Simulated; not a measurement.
Method: DFT PBE, scalar-relativistic, plane waves, PAW. Cutoff 420 eV, Γ-centred meshes of about 0.25 Å⁻¹ or finer for metals and 0.3 Å⁻¹ for insulators (2π included), Gaussian smearing. No spin polarisation.

These are static total energies at zero pressure.

Two forms of YbIr2 were relaxed alike.

A.

```
CELL_PARAMETERS angstrom
0.00000 3.77556 3.77556
3.77556 0.00000 3.77556
3.77556 3.77556 0.00000
ATOMIC_POSITIONS crystal
Yb 0.50000 0.50000 0.50000
Yb 0.75000 0.75000 0.75000
Ir 0.12500 0.12500 0.12500
Ir 0.62500 0.12500 0.12500
Ir 0.12500 0.62500 0.12500
Ir 0.12500 0.12500 0.62500
```

B.

```
CELL_PARAMETERS angstrom
4.92802 -2.60152 0.00000
4.92802 2.60152 0.00000
0.00000 0.00000 4.59968
ATOMIC_POSITIONS crystal
Yb 0.24613 0.75387 0.25000
Yb 0.75387 0.24613 0.75000
Ir 0.64940 0.90896 0.25000
Ir 0.09104 0.35060 0.25000
Ir 0.35060 0.09104 0.75000
Ir 0.90896 0.64940 0.75000
```

Question: Which would you expect to be lower, and how large is the difference?

Answer: A is lower, by 300 meV/atom. A has the cubic Laves (C15) type, space group Fd-3m (No. 227), 17.9 Å³/atom and no gap on its mesh; B has space group Cmcm (No. 63), 19.7 Å³/atom and no gap. Counting all near atoms (those within 1.25 times the shortest distance at each site; a plus sign parts nearer from farther groups), A has Yb 16, Ir 6+6 and B has Yb 4+8, Ir 8+2. The denser one is the lower, and pressure would at first widen the difference. In A, around Yb lie 12 Ir at 3.13 Å and 4 Yb at 3.27 Å; Ir has 6 Ir at 2.67 Å and 6 Yb at 3.13 Å. In B, Yb has 4 Ir at 2.83–2.93 Å, 4 Ir at 3.22 Å and 4 Yb at 3.44–3.50 Å; Ir has 6 Ir at 2.66–2.68 Å, 2 Yb at 2.83–2.93 Å and 2 Yb at 3.22 Å. Both come from trial cells of a structure search. A has the structure into which a cell as deposited in COD relaxes.

Spin–orbit coupling, which can matter for Ir, is left out. A magnetic state wasn't ruled out in cells without spin, among them Fd-3m, Cmcm. The 4f shell of Yb is treated without a Hubbard U. Trial moments fell under 0.15 μB along the way in Cmcm; another start might hold them. Cells relaxed within their symmetry can be saddle points.

Wall times, where recorded: PBE single point (2 runs, 6 atoms), 34 to 84 s each on one thread; PBE cell relaxation (4 runs, 6 atoms), 66 s to 7.3 min each on one thread; PBE phonon run, 12 min on 3 threads. They ran on Arm Neoverse V1. Launch command of the longest: `dft run input.yaml --threads 3 --pin off --max-ram 7680MiB --backend cpu --events-out ev --progress --plain --runs-dir out`. This isn't a like-for-like benchmark. The hosts were shared, so the times are rough. The program was a development build.
